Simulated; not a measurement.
The cell is K2SnBr6 (P2_1/c) from a database structure; cell and atoms were relaxed with r2SCAN. Space group P2_1/c (No. 14), monoclinic; conventional cell a = 7.448 Å, b = 7.726 Å, c = 12.858 Å, β = 124.9°, 33.72 Å³ an atom. K has 8 Br at 3.34–3.61 Å; Sn has 6 Br at 2.62–2.64 Å; Br has 1 Sn at 2.62 Å and 2 K at 3.36–3.38 Å; Br has 1 Sn at 2.64 Å and 3 K at 3.43–3.58 Å; Br has 1 Sn at 2.63 Å and 3 K at 3.34–3.61 Å.

```
K Sn Br
1.0
     7.44764    0.00000    0.00345
     0.00000    7.72562    0.00000
    -7.35461    0.00000   10.54656
K Sn Br
4 2 12
Cartesian
  0.1720 3.3338 2.6461
  -3.5053 0.5290 7.9193
  3.5984 7.1966 2.6307
  -0.0789 4.3918 7.9039
  0.0000 0.0000 0.0000
  -3.6773 3.8628 5.2733
  4.2847 3.9078 2.7077
  2.3326 1.6803 4.9353
  -0.5144 0.0450 2.5690
  -1.3447 2.1825 10.2086
  -2.2395 6.0454 5.6147
  -4.1917 3.8178 7.8423
  -1.5421 2.3742 5.6789
  2.1352 1.4886 0.4056
  0.6074 7.6806 7.9810
  1.6351 5.3514 4.8711
  1.4378 5.5431 0.3414
  -2.0422 6.2370 10.1444
```

The questions ask for values computed with an electronic-structure code on this geometry. No spin polarisation and no zero-point or thermal motion.

Given (4×4×4 mesh): The PBE gap is indirect, 1.84 eV (E to Γ), below the direct gap of 1.85 eV at Γ. Least and direct gap differ so little that the kind isn't settled.

(1) What does HSE06 give for the gap (2×2×2 mesh)?

(2) How does the gap change from PBE to PBE0 (2×2×2)?

(3) What are ε∞ and the Born charges with r2SCAN?

Answers

(1) The HSE06 gap is indirect, 2.90 eV (E to Γ), below the direct gap of 2.91 eV at Γ. Least and direct gap differ so little that the kind isn't settled. The gap differs by +1.06 eV from PBE's.

(2) PBE0 gives an indirect gap of 3.62 eV, from E to Γ; the least direct gap is 3.63 eV at Γ. Least and direct gap differ so little that the kind isn't settled. The gap differs by +1.78 eV from PBE's.

(3) The clamped-ion dielectric constant comes out as 3.18, 3.17 and 3.18 along x, y and z. Born charges, averaged over directions: K +1.22, Sn +3.50, Br -1.02 to -0.97 e. The program notes that the ground state's band table doesn't vouch for all the bands that the response reads.

No spin-orbit coupling is included; it can move band edges with weight on the heavy atoms by tenths of an eV.

The meshes of the hybrids are coarse, so their gaps aren't converged to the digits shown.

Run times: 6 timed runs behind this (inputs of 18 atoms) needed 11 s to 2.7 min of wall time each (median 87 s), on one NVIDIA H100 GPU, with 4 threads of AMD EPYC 7R13 (Zen 3). For example: PBE relaxation, 11 s; PBE band structure, 38 s; r2SCAN relaxation, 42 s; HSE06 single point, 2.2 min; PBE0 single point, 2.3 min. The times give a sense of scale, and aren't a controlled comparison. The hosts were shared with other jobs. The program was a development build.
